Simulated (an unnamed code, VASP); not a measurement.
Given: the input of a run of VASP 6.6.1 on SiRu.

File INCAR:

```
PREC = Accurate ; ENCUT = 520
EDIFF = 1E-7 ; ISMEAR = -1
SIGMA = 0.05 ; LREAL = F
LASPH = T ; NELM = 100
ALGO = Normal ; ISIF = 2
LWAVE = F ; LCHARG = F
GGA = PE ; NBANDS = 16
```

File KPOINTS:

```
Automatic mesh
0
Gamma
  9 9 9
```

File POSCAR:

```
SiRu
1.0
    2.9161240700      0.0000000000      0.0000000000
    0.0000000000      2.9161240700      0.0000000000
    0.0000000000      0.0000000000      2.9161240700
Ru Si
1 1
Direct
    0.0000000000      0.0000000000      0.0000000000
    0.5000000000      0.5000000000      0.5000000000
```

Potentials or basis: VASP PAW PBE potentials, release 64 (Ru_pv, Si).

Run with:

```sh
$ cat potpaw_PBE.64/Ru_pv/POTCAR potpaw_PBE.64/Si/POTCAR > POTCAR
$ mpirun -np 1 vasp_std > vasp.out
```

Q: Set up the same calculation for the unnamed code. Potentials there: unnamed-code PAW.

A: As run (the cutoff follows the program's own potentials):

Contents of input.yaml:

```yaml
crystal:
  lattice:
    - [2.91612407, 0.0, 0.0]
    - [0.0, 2.91612407, 0.0]
    - [0.0, 0.0, 2.91612407]
  atoms:
    - { symbol: Ru, position: [0.0, 0.0, 0.0] }
    - { symbol: Si, position: [0.5, 0.5, 0.5] }
hamiltonian:
  xc: pbe
  pseudopotentials: { kind: paw }
kpoints:
  mp_grid: { grid: [9, 9, 9] }
scf:
  occupations: { method: fermi_dirac, width: 0.05 }
output:
  forces: true
  stress: true
  eigenvalues: true
```

Potentials or basis: unnamed-code PAW.

Launch:

```sh
$ dft run input.yaml --threads 1 --pin off --max-ram 3584MiB --backend cpu --events-out ev --progress --plain --runs-dir out
```

Both were run:

|  | VASP | unnamed code | unnamed code less VASP |
| --- | --- | --- | --- |
| gap on the k mesh at the Fermi level (eV) | none | none | - |
| pressure (GPa) | 5.7 | 5.7 | 0.00 |

A gap of «none» marks a metal or a gap that the smearing closes. The two sets of potentials don't hold the same shells in valence.

Cost of the runs:

- unnamed code: 0.73 s of wall time on 1 thread of an Intel Xeon at 2.3 GHz, started by `dft run input.yaml --threads 1 --pin off --max-ram 3584MiB --backend cpu --events-out ev --progress --plain --runs-dir out`.

Each run was timed once on a shared host, so it is rough. A run may also have computed things that aren't shown. The unnamed code was a development build.
